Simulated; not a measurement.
## Zn (P6_3/mmc), one atom moved over a plane

The calculation used DFT PBE, scalar-relativistic, plane waves, PAW. Cutoff 420 eV, Γ-centred 24×24×10 k-points, Gaussian smearing of 0.15 eV. No spin polarisation. Energies are free energies at this smearing, counted from the undisturbed cell; pressure is positive in compression.

Reference structure (as given, not relaxed at this level; it stands at -0.4 GPa):

```
CELL_PARAMETERS angstrom
2.66480 0.00000 0.00000
-1.33240 2.30778 0.00000
0.00000 0.00000 4.94670
ATOMIC_POSITIONS crystal
Zn 0.33333 0.66667 0.25000
Zn 0.66667 0.33333 0.75000
```

Atom 1 (Zn) is moved by p along (1.000, 0.000, 0.000) and q along (0.000, 1.000, 0.000) (Å), all else fixed. Points are written (p, q).

p was sampled at -0.200, -0.100, 0.000, 0.100, 0.200 and q at -0.200, -0.100, 0.000, 0.100, 0.200.

**Question.** Where on the computed points is the energy highest, and how high?

**Answer.** At (-0.200, -0.200), (0.200, -0.200): 0.02 eV/cell.

**Question.** Away from (0, 0), which computed point is lowest?

**Answer.** (0.000, -0.100): 0.00 eV/cell.

The map, in eV/cell:

```csv
p \ q,-0.200,-0.100,0.000,0.100,0.200
-0.200,0.02,0.01,0.01,0.01,0.02
-0.100,0.01,0.01,0.00,0.00,0.01
0.000,0.01,0.00,0.00,0.00,0.01
0.100,0.01,0.01,0.00,0.00,0.01
0.200,0.02,0.01,0.01,0.01,0.02
```

Time and hardware: 15 of the runs behind this (PBE single point; inputs of 2 atoms) took 7.4 to 56 s of wall time each (median 42 s), on one thread of Arm Neoverse V1 or Arm Neoverse V2. Launch command: `dft run input.yaml --threads 1 --pin off --max-ram 2560MiB --backend cpu --events-out ev --progress --plain --runs-dir out`. The hosts were shared, so the times are rough. The program was a development build.
